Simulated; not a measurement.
Cell and atoms are relaxed with the symmetry kept. Start:

```cif
data_structure
_symmetry_space_group_name_H-M 'P 1'
_symmetry_Int_Tables_number 1
_cell_length_a 4.0485
_cell_length_b 4.0476
_cell_length_c 4.0470
_cell_angle_alpha 60.020
_cell_angle_beta 59.997
_cell_angle_gamma 59.983
_cell_volume 46.89
loop_
_atom_site_label
_atom_site_type_symbol
_atom_site_fract_x
_atom_site_fract_y
_atom_site_fract_z
_atom_site_occupancy
Tl1 Tl 0.00000 0.00000 0.00000 1
F1 F 0.50000 0.50000 0.50000 1
```

The calculation used an electronic-structure code, DFT PBE+D3(BJ), scalar-relativistic, plane waves, PAW.

Settings: cutoff 420 eV, Γ-centred mesh 8×8×8 on the computed 2-atom cell, Gaussian smearing of 0.02 eV; no spin polarisation.

What does it relax to?

The volume is unchanged to within 0.01 Å³/atom to 23.45 Å³/atom, and the energy changes by under 0.1 meV/atom. Final structure:
```yaml
crystal:
  lattice:
    - [0.00000, 2.86237, 2.86314]
    - [2.86101, 0.00000, 2.86314]
    - [2.86101, 2.86237, 0.00000]
  atoms:
    - { symbol: Tl, position: [0.00000, 0.00000, 0.00000] }
    - { symbol: F, position: [0.50000, 0.50000, 0.50000] }
```

Spin–orbit coupling is left out, which can shift energies with elements as heavy as these. An atom lies near a switch of its D3 coefficient C6 between reference coordination numbers, so the dispersion energy changes steeply there and can make or shift the minimum.

Cost: 1 run of about 0.1 core-minutes, on Arm Neoverse V2 (shared hosts).